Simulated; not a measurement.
Crystal: SrFeO3.

```xyz
5
Lattice="3.8288 0.0000 0.0000 0.0000 3.8288 0.0000 0.0000 0.0000 3.8288" Properties=species:S:1:pos:R:3 pbc="T T T"
Sr    0.0000    0.0000    0.0000
Fe    1.9144    1.9144    1.9144
O     1.9144    1.9144    0.0000
O     1.9144    0.0000    1.9144
O     0.0000    1.9144    1.9144
```

The cell is a database's computed one.

Base run:

```yaml
Program: an electronic-structure code
Functional: PBEsol
Potentials_or_basis: built-in PAW
Cutoff: "420 eV (not typed: the program's choice for these potentials)"
k_mesh: 7 × 7 × 7
Occupations: fermi-dirac, width 0.05 eV
Spin: collinear spin, ferromagnetic start
Starting_moments: "[0.0, 3.0, 0.0, 0.0, 0.0] μB"
```

Its results: band gap on the k mesh none (metal or under the smearing width); pressure -6.2 GPa; net moment 3.33 μB per cell; site moments Sr +0.01; Fe +2.56; O +0.15 μB.

Question: The run is repeated on the same cell with these changes: k mesh from 7 × 7 × 7 to 5 × 5 × 5. What comes out?

Answer: Band gap on the k mesh none (metal or under the smearing width); pressure -7.1 GPa; net moment 3.10 μB per cell; site moments Sr +0.01; Fe +2.44; O +0.12 μB.

Caveats: a cell with one magnetic atom can't hold antiferromagnetic order, which such compounds often take; semilocal functionals often make such compounds metallic where correlation or magnetic order opens a gap, which also shifts bond lengths; the PAW data sets come from PBE, with cores solved anew for the run's functional, which leaves a small shift of forces and pressure.

Wall time of the runs with 5 atoms in the input: PBEsol single point, 2.2 s on 2 threads of Intel Xeon Platinum 8259CL (Skylake/Cascade Lake); PBEsol band structure, 10 s on 2 threads of Arm Neoverse V2. Launch command: `dft run input.yaml --threads 2 --pin off --max-ram 5632MiB --backend cpu --events-out ev --progress --plain --runs-dir out`. The times give a sense of scale, and aren't a controlled comparison. The hosts were shared, so the times are rough. The program was a development build.
